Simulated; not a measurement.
# ZrGe: course of a relaxation

These are results of an electronic-structure code, DFT PBE, scalar-relativistic, plane waves, PAW, not measurements. (420 eV cutoff, 15×15×10 k-mesh, Gaussian smearing of 0.10 eV, no spin polarisation)

What was changed in HfZr: Hf → Ge on all its sites, cell and atoms relaxed.

Input:

```yaml
crystal:
  lattice:
    - [3.164991522, 0.0, 0.0]
    - [-1.5824957611, 2.7409630608, 0.0]
    - [0.0, 0.0, 4.5258713939]
  atoms:
    - { symbol: Zr, position: [0.0, 0.0, 0.0] }
    - { symbol: Ge, position: [0.3333333333, 0.6666666667, 0.5] }
basis:
  ecutwfc: 420
kpoints:
  mp_grid: { grid: [15, 15, 10] }
hamiltonian:
  xc: pbe
scf:
  occupations: { method: gaussian, width: 0.1 }
output:
  forces: true
  stress: true
  eigenvalues: true
relax:
  adjacent_minimum: "off"
  f_tol: 0.01
  max_steps: 60
  cell: { stress_tol: 0.1 }
```

F is the free energy. Steps run on the plane waves of an earlier cell, but the last one, and at times one on the way, on a freshly chosen basis, so a repeated geometry can differ a little in energy.

Steps:

```
step F − F(1) (eV) largest force component (eV/Å) V (Å³/atom) P (GPa)
   1         0.0000                           0.000       19.631     0.43
   2        -0.0006                           0.000       19.862    -0.65
   3        -0.0011                           0.000       19.769    -0.14
   4        -0.0012                           0.000       19.748     0.00
   5        -0.0012                           0.000       19.748     0.00
```

Relaxed structure:

```xyz
2
Lattice="3.1853 0.0000 0.0000 -1.5926 2.7585 0.0000 0.0000 0.0000 4.4950" Properties=species:S:1:pos:R:3 pbc="T T T"
Zr    0.0000    0.0000    0.0000
Ge    0.0000    1.8390    2.2475
```

Symmetry: P-6m2, No. 187, hexagonal system. The conventional cell has a = 3.185 Å, b = 3.185 Å, c = 4.495 Å, α = 90.00°, β = 90.00°, γ = 120.00°. Zr (site symmetry -6m2) is surrounded by 6 Ge at 2.90 Å and 6 Zr at 3.19 Å. Around Ge (site symmetry -6m2) lie 6 Zr at 2.90 Å and 6 Ge at 3.19 Å.

The run converged. The run took of the order of 50 core-seconds.